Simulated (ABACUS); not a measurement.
# Na (Im-3m) in ABACUS: notebook

One crystal, Na, is run at these levels: PBE; tasks: equation of state.

All numbers are computed with ABACUS 3.10.1; they aren't measurements. Logs are shortened: lines on timing, memory, paths and dates and some standing lists are left out, and cuts for length are marked.

**1. Starting point**

The structure is cubic, space group Im-3m (No. 229). Conventional cell: a = 4.282 Å, b = 4.282 Å, c = 4.282 Å, α = 90.00°, β = 90.00°, γ = 90.00°. Na (site symmetry m-3m) has 8 Na at 3.71 Å as nearest neighbours.

**2. Equation of state, PBE, 36.90 Å³/atom (volume scaled by 0.94)**

Contents of INPUT:

```
INPUT_PARAMETERS
suffix              Na
calculation         scf
basis_type          lcao
pseudo_dir          ./
orbital_dir         ./
symmetry            1
dft_functional      pbe
ecutwfc             100
pseudo_rcut         10
nspin               1
nbands              9
ks_solver           genelpa
smearing_method     fd
smearing_sigma      0.00367493
scf_thr             1e-07
scf_nmax            100
mixing_type         broyden
mixing_beta         0.7
cal_force           1
cal_stress          1
out_mul             1
```

Contents of STRU:

```
ATOMIC_SPECIES
Na 22.9898 Na.upf

NUMERICAL_ORBITAL
Na_confined-atom_9au_4s3p2d1f.orb

LATTICE_CONSTANT
1.8897261246

LATTICE_VECTORS
-2.0972938588 2.0972938588 2.0972938588
2.0972938588 -2.0972938588 2.0972938588
2.0972938588 2.0972938588 -2.0972938588

ATOMIC_POSITIONS
Direct

Na
0.0
1
0.0000000000 0.0000000000 0.0000000000 1 1 1
```

Contents of KPT:

```
K_POINTS
0
Gamma
9 9 9 0 0 0
```

Potentials or basis: PseudoDojo NC SR 0.4.1 PBE standard, TZDP LCAO (the cutoffs set its grid).

Run with:

```
$ OMP_NUM_THREADS=1 mpirun -np 4 abacus > log
```

running log:

```text
ABACUS v3.10.1

               Atomic-orbital Based Ab-initio Computation at UStc

 ------------------------------------------------------------------------------------

 READING GENERAL INFORMATION
                           global_out_dir = OUT.Na/
                           global_in_card = INPUT
                               pseudo_dir = ./
                              orbital_dir = ./
                                    DSIZE = 4
                                    GSIZE = 1

 READING UNITCELL INFORMATION
                                    ntype = 1
                  lattice constant (Bohr) = 1.88973
              lattice constant (Angstrom) = 1

 READING ATOM TYPE 1
                               atom label = Na
                      L=0, number of zeta = 4
                      L=1, number of zeta = 3
                      L=2, number of zeta = 2
                      L=3, number of zeta = 1
             number of atom for this type = 1

                        TOTAL ATOM NUMBER = 1
DIRECT COORDINATES
    atom                   x                   y                   z     mag                  vx                  vy                  vz
taud_Na1            0.0000000000        0.0000000000        0.0000000000  0.0000        0.0000000000        0.0000000000        0.0000000000

                          Volume (Bohr^3) = 249.02
                             Volume (A^3) = 36.9009

 Lattice vectors: (Cartesian coordinate: in unit of a_0)
             -2.09729            +2.09729            +2.09729
             +2.09729            -2.09729            +2.09729
             +2.09729            +2.09729            -2.09729
 Reciprocal vectors: (Cartesian coordinate: in unit of 2 pi/a_0)
                   +0           +0.238402           +0.238402
            +0.238402                  +0           +0.238402
            +0.238402           +0.238402                  +0
 The esolver type has been set to : ksdft_lcao

                PAO radial cut off (Bohr) = 10

 Read in pseudopotential file is Na.upf
                     pseudopotential type = NC
          exchange-correlation functional = PBE
                 nonlocal core correction = 0
                        valence electrons = 9
                                     lmax = 1
                           number of zeta = 3
                     number of projectors = 4
                           L of projector = 0
                           L of projector = 0
                           L of projector = 1
                           L of projector = 1
     initial pseudo atomic orbital number = 5

 SETUP THE ELECTRONS NUMBER
            electron number of element Na = 9
      total electron number of element Na = 9
            AUTOSET number of electrons:  = 9
                           occupied bands = 5
                                   NLOCAL = 30
                                   NBANDS = 9
                                   NBANDS = 9
                                   NLOCAL = 30

%%%%%%%%%%%%%%%%%%%%%%%%%%%%%%%%%%%%%%%%%%%%%%%%%%%%%%%%%%%%%%%%%%%%%%%%%%%%%%%%%%%%%%%%%%%%%%%%%%%%%%%%%%
 Warning: the number of valence electrons in pseudopotential > 1 for Na: [Ne] 3s1
 Pseudopotentials with additional electrons can yield (more) accurate outcomes, but may be less efficient.
 If you're confident that your chosen pseudopotential is appropriate, you can safely ignore this warning.
%%%%%%%%%%%%%%%%%%%%%%%%%%%%%%%%%%%%%%%%%%%%%%%%%%%%%%%%%%%%%%%%%%%%%%%%%%%%%%%%%%%%%%%%%%%%%%%%%%%%%%%%%%

 SETUP THE PLANE WAVE BASIS
 energy cutoff for charge/potential (unit:Ry) = 400
            fft grid for charge/potential = [ 45, 45, 45 ]
                        fft grid division = [ 3, 3, 3 ]
        big fft grid for charge/potential = [ 15, 15, 15 ]
                                     nbxx = 900
                                     nrxx = 24300

 SETUP PLANE WAVES FOR CHARGE/POTENTIAL
                    number of plane waves = 33573
                         number of sticks = 1403

 PARALLEL PW FOR CHARGE/POTENTIAL
     PROC   COLUMNS(POT)             PW
        1            350           8391
        2            351           8394
        3            351           8394
        4            351           8394
 --------------- sum -------------------
        4           1403          33573
                            number of |g| = 288
                                  max |g| = 36.0339
                                  min |g| = 0

----------- Double Check Mixing Parameters Begin ------------
mixing_type: broyden
mixing_beta: 0.7
mixing_gg0: 1
mixing_gg0_min: 0.1
mixing_ndim: 8
----------- Double Check Mixing Parameters End ------------
[... 39 lines left out ...]
(for k-lattice: )
                             BRAVAIS TYPE = 3
                     BRAVAIS LATTICE NAME = 03. Cubic F (face-centered)
                                    ibrav = 3
                       right hand lattice = 1
                        ROTATION MATRICES = 48
                               nkstot_ibz = 35
K-POINTS REDUCTION ACCORDING TO SYMMETRY
     IBZ    DIRECT_X    DIRECT_Y    DIRECT_Z  WEIGHT  ibz2bz
       1  0.00000000  0.00000000  0.00000000  0.0014       0
       2 -0.11111111  0.11111111  0.00000000  0.0165       1
       3 -0.22222222  0.22222222  0.00000000  0.0165       2
       4 -0.33333333  0.33333333  0.00000000  0.0165       3
       5 -0.44444444  0.44444444  0.00000000  0.0165       4
       6 -0.22222222  0.11111111  0.11111111  0.0329      10
[... 22 lines left out ...]
      29 -0.44444444  0.44444444  0.22222222  0.0329     203
      30 -0.44444444  0.33333333  0.33333333  0.0329     204
[... 5 further k points ...]

                               nkstot now = 35
[... K-POINTS DIRECT COORDINATES: 35 rows ...]

           k-point number in this process = 35
       minimum distributed K point number = 35
[... stars of the k points ...]

[... K-POINTS CARTESIAN COORDINATES: 35 rows ...]

[... K-POINTS DIRECT COORDINATES: 35 rows ...]

 SETUP PLANE WAVES FOR WAVE FUNCTIONS
     energy cutoff for wavefunc (unit:Ry) = 100
              fft grid for wave functions = [ 45, 45, 45 ]
                    number of plane waves = 5979
                         number of sticks = 451

 PARALLEL PW FOR WAVE FUNCTIONS
     PROC   COLUMNS(POT)             PW
        1            113           1495
        2            112           1494
        3            113           1496
        4            113           1494
 --------------- sum -------------------
        4            451           5979

 SET NONLOCAL PSEUDOPOTENTIAL PROJECTORS
 max number of nonlocal projetors among all species is 4

 -------------------------------------------
 SELF-CONSISTENT
 -------------------------------------------

 SETUP SEARCHING RADIUS FOR PROGRAM TO SEARCH ADJACENT ATOMS
                  longest orb rcut (Bohr) = 9
   longest nonlocal projector rcut (Bohr) = 1.58
                     search radius (Bohr) = 21.2
              searching radius is (Bohr)) = 21.2
         searching radius unit is (Bohr)) = 1.89
                         PeriodicBoundary = 1
                        Radius(unit:lat0) = 11.2
                                   glayer = [ 5, 5, 5 ]
                             glayer_minus = [ 4, 4, 4 ]

Find the coordinate range of the input atom(unit:lat0).
                                  min_tau = [ -25.2, -25.2, -25.2 ]
                                  max_tau = [ 25.2, 25.2, 25.2 ]
                                BoxNumber = [ 9, 9, 9 ]

 SETUP EXTENDED REAL SPACE GRID FOR GRID INTEGRATION
                          real space grid = [ 45, 45, 45 ]
                 big cell numbers in grid = [ 15, 15, 15 ]
             meshcell numbers in big cell = [ 3, 3, 3 ]
                        extended fft grid = [ 25, 25, 25 ]
                dimension of extened grid = [ 66, 66, 66 ]
                            UnitCellTotal = 125
              Atom number in sub-FFT-grid = 1
    Local orbitals number in sub-FFT-grid = 30
                                ParaV.nnr = 25425
                                 init_chg = atomic

 LCAO ALGORITHM --------------- ION=   1  ELEC=   1--------------------------------

 Density error is 0.0123511175916
----------------------------------------------------------
     Energy           Rydberg                 eV
----------------------------------------------------------
 E_KohnSham     -91.4281944310       -1243.9444021134
 E_Harris       -91.6882425498       -1247.4825382840
 E_Fermi        0.1286973599         1.7510174120
----------------------------------------------------------
[... 58 lines left out ...]
 Density error is 6.87897358514e-08
----------------------------------------------------------
     Energy           Rydberg                 eV
----------------------------------------------------------
 E_KohnSham     -91.4282471941       -1243.9451199928
 E_KS(sigma->0) -91.4281304599       -1243.9435317416
 E_Harris       -91.4282469670       -1243.9451169028
 E_band         -17.7515054543       -241.5216222562
 E_one_elec     -81.0919499963       -1103.3125818812
 E_Hartree      40.5698224235        551.9807518077
 E_xc           -13.7175466921       -186.6367975935
 E_Ewald        -37.1883394607       -505.9733158233
 E_entropy(-TS) -0.0002334685        -0.0031765026
 E_descf        0.0000000000         0.0000000000
 E_exx          0.0000000000         0.0000000000
 E_Fermi        0.1245039694         1.6939634075
----------------------------------------------------------

 charge density convergence is achieved
 final etot is -1243.94512 eV
 EFERMI = 1.6939634075 eV

 STATE ENERGY(eV) AND OCCUPATIONS    NSPIN == 1
 1/35 kpoint (Cartesian) = 0.0000 0.0000 0.0000 (1048 pws)
       1       -51.2953     0.00274348
       2       -23.2092     0.00274348
       3       -23.2092     0.00274348
       4       -23.2092     0.00274348
       5       -1.57803     0.00274348
       6        13.5380        0.00000
       7        13.5380        0.00000
       8        13.5380        0.00000
       9        15.0370        0.00000
[... 45 lines left out ...]
 6/35 kpoint (Cartesian) = 0.052978 -0.026489 -0.026489 (1050 pws)
       1       -51.2946      0.0658436
       2       -23.2209      0.0658436
       3       -23.2122      0.0658436
       4       -23.2102      0.0658436
       5      -0.928683      0.0658436
       6        9.71569    1.38898e-71
       7        10.2543    2.91582e-76
       8        11.9629        0.00000
       9        13.3616        0.00000

[... levels at 29 further k points ...]

 correction force for each atom along direction 1 is 5.13683e-14
 correction force for each atom along direction 2 is -1.13028e-13
 correction force for each atom along direction 3 is -1.99778e-14
------------------------------------------------------------------------------------------
 TOTAL-FORCE (eV/Angstrom)
------------------------------------------------------------------------------------------
                       Na1         0.0000000000         0.0000000000         0.0000000000
------------------------------------------------------------------------------------------

----------------------------------------------------------------
 TOTAL-STRESS (KBAR)
----------------------------------------------------------------
         0.0111981997         0.0000000000         0.0000000000
         0.0000000000         0.0111981997         0.0000000000
        -0.0000000000         0.0000000000         0.0111981997
----------------------------------------------------------------
 TOTAL-PRESSURE: 0.011198 KBAR

 --------------------------------------------
 !FINAL_ETOT_IS -1243.9451199928478218 eV
 --------------------------------------------
```

It took 5.7 s on 4 MPI ranks of AMD EPYC 7B13 (Zen 3), shared host; peak memory 0.44 GiB.

What came out:

```
Free energy            : -1243.9451 eV
Pressure               : 0.0 GPa
Band gap on the k mesh : none (metal or under the smearing width)
```

Caveat: the atomic orbitals were generated for these runs and aren't a published set; the basis of atomic orbitals isn't converged, which shifts pressures, moduli and gaps.

**3. Equation of state, PBE, 37.69 Å³/atom (volume scaled by 0.96)**

INPUT is that of step 2.

Contents of STRU:

```
ATOMIC_SPECIES
Na 22.9898 Na.upf

NUMERICAL_ORBITAL
Na_confined-atom_9au_4s3p2d1f.orb

LATTICE_CONSTANT
1.8897261246

LATTICE_VECTORS
-2.1120640205 2.1120640205 2.1120640205
2.1120640205 -2.1120640205 2.1120640205
2.1120640205 2.1120640205 -2.1120640205

ATOMIC_POSITIONS
Direct

Na
0.0
1
0.0000000000 0.0000000000 0.0000000000 1 1 1
```

KPT is that of step 2.

Potentials or basis: PseudoDojo NC SR 0.4.1 PBE standard, TZDP LCAO (the cutoffs set its grid).

Run with:

```
$ OMP_NUM_THREADS=1 mpirun -np 4 abacus > log
```

Run time: 5.6 s. Hardware: 4 MPI ranks of AMD EPYC 7B13 (Zen 3), shared host; peak memory 0.4 GiB.

Results (log left out):

- Free energy: -1243.9449 eV
- Pressure: -0.2 GPa
- Band gap on the k mesh: none (metal or under the smearing width)

Caveat: the atomic orbitals were generated for these runs and aren't a published set; the basis of atomic orbitals isn't converged, which shifts pressures, moduli and gaps.

**4. Equation of state, PBE, 38.47 Å³/atom (volume scaled by 0.98)**

INPUT is that of step 3.

Contents of STRU:

```
ATOMIC_SPECIES
Na 22.9898 Na.upf

NUMERICAL_ORBITAL
Na_confined-atom_9au_4s3p2d1f.orb

LATTICE_CONSTANT
1.8897261246

LATTICE_VECTORS
-2.1266304395 2.1266304395 2.1266304395
2.1266304395 -2.1266304395 2.1266304395
2.1266304395 2.1266304395 -2.1266304395

ATOMIC_POSITIONS
Direct

Na
0.0
1
0.0000000000 0.0000000000 0.0000000000 1 1 1
```

KPT is that of step 3.

Run with:

```
$ OMP_NUM_THREADS=1 mpirun -np 4 abacus > log
```

Wall time 5.5 s (4 MPI ranks of AMD EPYC 7B13 (Zen 3), shared host); peak memory 0.4 GiB.

It converged, with:

- Free energy: -1243.9436 eV
- Pressure: -0.3 GPa
- Band gap on the k mesh: none (metal or under the smearing width)

Caveat: the atomic orbitals were generated for these runs and aren't a published set; the basis of atomic orbitals isn't converged, which shifts pressures, moduli and gaps.

**5. Equation of state, PBE, 39.26 Å³/atom**

INPUT is that of step 4.

Contents of STRU:

```
ATOMIC_SPECIES
Na 22.9898 Na.upf

NUMERICAL_ORBITAL
Na_confined-atom_9au_4s3p2d1f.orb

LATTICE_CONSTANT
1.8897261246

LATTICE_VECTORS
-2.1410000000 2.1410000000 2.1410000000
2.1410000000 -2.1410000000 2.1410000000
2.1410000000 2.1410000000 -2.1410000000

ATOMIC_POSITIONS
Direct

Na
0.0
1
0.0000000000 0.0000000000 0.0000000000 1 1 1
```

KPT is that of step 4.

Run with:

```
$ OMP_NUM_THREADS=1 mpirun -np 4 abacus > log
```

It took 5.3 s on 4 MPI ranks of AMD EPYC 7B13 (Zen 3), shared host; peak memory 0.4 GiB.

Results (log left out):

- Free energy: -1243.9419 eV
- Pressure: -0.4 GPa
- Band gap on the k mesh: none (metal or under the smearing width)

Caveat: the atomic orbitals were generated for these runs and aren't a published set; the basis of atomic orbitals isn't converged, which shifts pressures, moduli and gaps.

**6. Equation of state, PBE, 40.04 Å³/atom (volume scaled by 1.02)**

INPUT is that of step 5.

Contents of STRU:

```
ATOMIC_SPECIES
Na 22.9898 Na.upf

NUMERICAL_ORBITAL
Na_confined-atom_9au_4s3p2d1f.orb

LATTICE_CONSTANT
1.8897261246

LATTICE_VECTORS
-2.1551792212 2.1551792212 2.1551792212
2.1551792212 -2.1551792212 2.1551792212
2.1551792212 2.1551792212 -2.1551792212

ATOMIC_POSITIONS
Direct

Na
0.0
1
0.0000000000 0.0000000000 0.0000000000 1 1 1
```

KPT is that of step 5.

Potentials or basis: PseudoDojo NC SR 0.4.1 PBE standard, TZDP LCAO (the cutoffs set its grid).

Run with:

```
$ OMP_NUM_THREADS=1 mpirun -np 4 abacus > log
```

Run time: 5.2 s. Hardware: 4 MPI ranks of AMD EPYC 7B13 (Zen 3), shared host; peak memory 0.4 GiB.

It converged, with:

```yaml
Free_energy: -1243.9395 eV
Pressure: -0.5 GPa
Band_gap_on_the_k_mesh: none (metal or under the smearing width)
```

Caveat: the atomic orbitals were generated for these runs and aren't a published set; the basis of atomic orbitals isn't converged, which shifts pressures, moduli and gaps.

**7. Equation of state, PBE, 40.83 Å³/atom (volume scaled by 1.04)**

INPUT is that of step 6.

Contents of STRU:

```
ATOMIC_SPECIES
Na 22.9898 Na.upf

NUMERICAL_ORBITAL
Na_confined-atom_9au_4s3p2d1f.orb

LATTICE_CONSTANT
1.8897261246

LATTICE_VECTORS
-2.1691742836 2.1691742836 2.1691742836
2.1691742836 -2.1691742836 2.1691742836
2.1691742836 2.1691742836 -2.1691742836

ATOMIC_POSITIONS
Direct

Na
0.0
1
0.0000000000 0.0000000000 0.0000000000 1 1 1
```

KPT is that of step 6.

Run with:

```
$ OMP_NUM_THREADS=1 mpirun -np 4 abacus > log
```

It took 5.1 s on 4 MPI ranks of AMD EPYC 7B13 (Zen 3), shared host; peak memory 0.4 GiB.

The run converged. Its results:

```yaml
Free_energy: -1243.9365 eV
Pressure: -0.7 GPa
Band_gap_on_the_k_mesh: none (metal or under the smearing width)
```

Caveat: the atomic orbitals were generated for these runs and aren't a published set; the basis of atomic orbitals isn't converged, which shifts pressures, moduli and gaps.

**8. Equation of state, PBE, 41.61 Å³/atom (volume scaled by 1.06)**

INPUT is that of step 7.

Contents of STRU:

```
ATOMIC_SPECIES
Na 22.9898 Na.upf

NUMERICAL_ORBITAL
Na_confined-atom_9au_4s3p2d1f.orb

LATTICE_CONSTANT
1.8897261246

LATTICE_VECTORS
-2.1829910528 2.1829910528 2.1829910528
2.1829910528 -2.1829910528 2.1829910528
2.1829910528 2.1829910528 -2.1829910528

ATOMIC_POSITIONS
Direct

Na
0.0
1
0.0000000000 0.0000000000 0.0000000000 1 1 1
```

KPT is that of step 7.

Run with:

```
$ OMP_NUM_THREADS=1 mpirun -np 4 abacus > log
```

Run time: 5.3 s. Hardware: 4 MPI ranks of AMD EPYC 7B13 (Zen 3), shared host; peak memory 0.4 GiB.

Results (log left out):

| Item | Value |
| --- | --- |
| Free energy | -1243.9331 eV |
| Pressure | -0.7 GPa |
| Band gap on the k mesh | none (metal or under the smearing width) |

Caveat: the atomic orbitals were generated for these runs and aren't a published set; the basis of atomic orbitals isn't converged, which shifts pressures, moduli and gaps.

**9. Equation of state, PBE**

Potentials or basis: PseudoDojo NC SR 0.4.1 PBE standard, TZDP LCAO (the cutoffs set its grid).

No new run: the results of the series are fitted here.

What came out:

- Equilibrium volume: 36.98 Å³/atom (rough: see the caveat)
- Bulk modulus: 8.5 GPa (rough)

Energy against volume, from the lowest point:
```
volume (Å³/atom)  energy (meV/atom)
          36.901               0.00
          37.686               0.22
          38.471               1.55
          39.256               3.22
          40.041               5.64
          40.827               8.66
          41.612              12.07
```

Caveat: the atomic orbitals were generated for these runs and aren't a published set; the minimum lies near or beyond the end of the volumes run; the basis of atomic orbitals isn't converged, which shifts pressures, moduli and gaps.
